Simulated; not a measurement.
## NaScSe₂: stiffness from a series of strains

```yaml
crystal:
  lattice:
    - [1.95955, 1.13135, 6.90267]
    - [-1.95955, 1.13135, 6.90267]
    - [0.00000, -2.26269, 6.90267]
  atoms:
    - { symbol: Na, position: [0.00000, 0.00000, 0.00000] }
    - { symbol: Sc, position: [0.50000, 0.50000, 0.50000] }
    - { symbol: Se, position: [0.23958, 0.23958, 0.23958] }
    - { symbol: Se, position: [0.76042, 0.76042, 0.76042] }
```

Atom numbers follow the list: Na1, Sc2, Se3, Se4.

The cell is COD entry 7062019, as deposited and not checked against the literature; nothing was relaxed.

The calculation used DFT, PBEsol, all-electron LAPW, scalar-relativistic.

Numerical set-up: a Γ-centred 7×7×7 k mesh, Fermi–Dirac smearing of 0.02 eV, basis error target 1 meV/atom, no spin polarisation.

The strain is applied along the Cartesian axes of the cell as listed (the other components stay zero). Fractional coordinates are held (clamped ions).

σ is the change of stress from the unstrained cell, whose pressure is -1.30 GPa (positive in compression); in σ tension is positive, so slopes are stress–strain coefficients at that pressure.

Only quantities that a quadratic follows smoothly over the whole series are listed; rougher ones are left out.

```
    εzz  σzz (GPa)  σxx (GPa)
-0.0200      -1.81      -0.75
 0.0000       0.00       0.00
 0.0100       0.87       0.33
 0.0200       1.73       0.64
```

Task: Fit the series and read off the stiffness at zero strain.

Result: Least-squares fits y = p0 + p1 x + p2 x² to the rows give σzz (GPa): p1 = 88.5, p2 = -95; σxx (GPa): p1 = 34.7, p2 = -130. So C33 = 88 GPa and C13 = 35 GPa, for these axes.

Task: One run, at εzz = -0.0100, is withheld. Predict its row.

Result: The fits give -0.90, -0.36; the run gave -0.89, -0.36.

Timing: 5 timed runs behind this (inputs of 4 atoms) took 31 to 33 s of wall time each (median 33 s), on one thread of Intel Xeon 6975P-C (Granite Rapids) or Intel Xeon Platinum 8488C (Sapphire Rapids). Launch command: `dft run input.yaml --threads 1 --pin off --max-ram 4096MiB --backend cpu --events-out ev --progress --plain --runs-dir out`. The hosts were shared, so the times are rough. The program was a development build.
